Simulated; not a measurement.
Ti2O: the effect of exact exchange

Crystal: Ti2O.

```
Ti O
1.0
     2.91940    0.00000    0.00000
    -1.45970    2.52827    0.00000
     0.00000    0.00000    4.71300
Ti O
2 1
Direct
  0.33333 0.66667 0.72126
  0.66667 0.33333 0.27874
  0.00000 0.00000 0.00000
```

Alike in all runs:

```yaml
Program: an electronic-structure code
Task: single point
Functional: HSE06 form with a typed share of exact exchange
Potentials_or_basis: built-in PAW
Cutoff: "420 eV (not typed: the program's choice for these potentials)"
k_mesh: 5 × 5 × 3
Occupations: fermi-dirac, width 0.05 eV
Spin: no spin polarisation
```

Task: One run gave: pressure 10.8 GPa; largest force 1.04 eV/Å. Which exact exchange did it use?
A. 0.05
B. 0.25
C. 0.2
D. 0.3
E. 0.5

Result: A.

| exact exchange | pressure (GPa) | largest force (eV/Å) |
| --- | --- | --- |
| 0.05 | 10.8 | 1.04 |
| 0.1 | 9.6 | 1.00 |
| 0.15 | 8.4 | 0.95 |
| 0.2 | 7.2 | 0.90 |
| 0.25 | 6.0 | 0.85 |
| 0.3 | 4.9 | 0.80 |
| 0.4 | 2.7 | 0.69 |
| 0.5 | 0.6 | 0.58 |

Caveats: all runs use coarse meshes; the PAW data sets come from PBE, with cores solved anew for the run's functional, which leaves a small shift of forces and pressure; the thresholds are loose for stress; forces of over 1 eV/Å show positions far from the minimum, so gaps and moduli don't describe the material at rest (some runs).

Run times: 8 timed runs behind this (inputs of 3 atoms) needed 8.7 to 13 s of wall time each (median 12 s), on 2 threads of Arm Neoverse V1 or Intel Xeon Platinum 8559C (Emerald Rapids). Launch command: `dft run input.yaml --threads 2 --pin off --max-ram 5632MiB --backend cpu --events-out ev --progress --plain --runs-dir out`. The hosts were shared, and the program was a development build.
